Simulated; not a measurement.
**Al under changes of volume**

One of the cells (16.669 Å³/atom); the others are scaled copies at fixed shape and fractional positions:

```xyz
2
Lattice="2.8125 0.0000 0.0000 -1.4062 2.4357 0.0000 0.0000 0.0000 4.8669" Properties=species:S:1:pos:R:3 pbc="T T T"
Al    0.0000    1.6238    1.2167
Al    1.4062    0.8119    3.6501
```

This isn't the form of Al at room conditions, which is fcc.

```yaml
Program: an electronic-structure code
Functional: r2SCAN
Potentials_or_basis: all-electron LAPW, scalar-relativistic
Cutoff: 138 eV (chosen from the basis error)
Basis_error_allowed: 0.001 eV/atom
k_mesh: 11 × 11 × 6
Occupations: fermi-dirac, width 0.05 eV
Spin: no spin polarisation
```

```tsv
volume (Å³/atom)	energy over the lowest point (meV/atom)	pressure (GPa)
15.669	3.53	2.7
16.003	0.00	0.7
16.336	0.43	-1.1
16.669	4.42	-2.7
17.003	11.61	-4.1
17.336	?	?
17.670	34.17	-6.6
```

Task: What does the run at 17.336 Å³/atom give?

Result: Energy over the lowest point 21.64 meV/atom; pressure -5.4 GPa.

Worked out: A Birch-Murnaghan fit of order 3 (a polynomial in V^(-2/3)) to the other rows has its minimum at 16.13 Å³/atom with B0 = V·E''(V) = 88 GPa and B' = 4.4 at fixed shape and positions, which overstates the stiffness. It gives 21.60 meV/atom at 17.336 Å³/atom, against the run's 21.64, and -dE/dV = -5.4 GPa, against -5.4.

Energies are extrapolated to zero smearing.

Time and hardware: 7 timed runs behind this (r2SCAN single point; inputs of 2 atoms) needed 4.2 to 7.1 s of wall time each (median 4.8 s), on one thread of Intel Xeon at 2.7 GHz. Launch command: `dft run input.yaml --threads 1 --pin off --max-ram 3072MiB --backend cpu --events-out ev --progress --plain --runs-dir out`. The hosts were shared with other jobs. The program was a development build.
